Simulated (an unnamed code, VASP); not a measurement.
Given: the input of a run of the unnamed code on Ag2O.

File input.yaml:

```yaml
crystal:
  lattice:
    - [3.172010414, 0.0, 0.0]
    - [-1.586005207, 2.7470415996, 0.0]
    - [0.0, 0.0, 4.9211259379]
  atoms:
    - { symbol: Ag, position: [0.3333333333, 0.6666666667, 0.712621] }
    - { symbol: Ag, position: [0.6666666667, 0.3333333333, 0.287379] }
    - { symbol: O, position: [0.0, 0.0, 0.0] }
hamiltonian:
  xc: pbe
  pseudopotentials: { kind: paw }
kpoints:
  mp_grid: { grid: [10, 10, 6] }
scf:
  occupations: { method: fermi_dirac, width: 0.05 }
output:
  forces: true
  stress: true
  eigenvalues: true
```

Potentials or basis: unnamed-code PAW.

Launch:

```bash
$ dft run input.yaml --threads 2 --pin off --max-ram 5120MiB --backend cpu --events-out ev --progress --plain --runs-dir out
```

**Question.** Set up the same calculation for VASP 6.6.1. Potentials there: VASP PAW PBE potentials, release 64 (Ag, O).

**Answer.** As run (the cutoff follows the program's own potentials):

Contents of INCAR:

```
SYSTEM = Ag2O
ALGO = Normal
EDIFF = 1E-7
ENCUT = 520
GGA = PE
ISIF = 2
ISMEAR = -1
LASPH = .True.
LCHARG = .False.
LREAL = .False.
LWAVE = .False.
NBANDS = 21
NELM = 80
PREC = Accurate
SIGMA = 0.05
```

File KPOINTS:

```
k-points
0
Gamma
  10 10 6
  0 0 0
```

POSCAR

```
Ag2O
1.0
    3.1720104140      0.0000000000      0.0000000000
   -1.5860052070      2.7470415996      0.0000000000
    0.0000000000      0.0000000000      4.9211259379
Ag O
2 1
Direct
    0.3333333333      0.6666666667      0.7126210000
    0.6666666667      0.3333333333      0.2873790000
    0.0000000000      0.0000000000      0.0000000000
```

Potentials or basis: VASP PAW PBE potentials, release 64 (Ag, O).

Run with:

```console
$ cat potpaw_PBE.64/Ag/POTCAR potpaw_PBE.64/O/POTCAR > POTCAR
$ mpirun -np 1 vasp_std > vasp.out
```

Both were run:

|  | VASP | unnamed code | unnamed code less VASP |
| --- | --- | --- | --- |
| gap on the k mesh at the Fermi level (eV) | none | none | - |
| pressure (GPa) | 3.2 | 3.4 | +0.19 |
| largest component of the traceless stress (GPa) | 0.68 | 0.75 | +0.064 |
| rms of the force components (eV/Å) | 0.076 | 0.081 | +0.0056 |

Atom by atom the forces differ by 0.006 eV/Å (rms over components). A gap of «none» marks a metal or a gap that the smearing closes. With one functional, cell and mesh, what is left measures potentials, basis and numerics. The two sets of potentials don't hold the same shells in valence.

Caveats: the pressure holds a Pulay correction of +0.3 GPa for the finite cutoff (unnamed code).

Cost of the runs:

- unnamed code: 1.9 s of wall time on 2 threads of an Arm Neoverse V1, started by `dft run input.yaml --threads 2 --pin off --max-ram 5120MiB --backend cpu --events-out ev --progress --plain --runs-dir out`.

Each run was timed once on a host shared with other jobs, which can slow it. A run may also have computed things that aren't shown. The unnamed code was a development build.
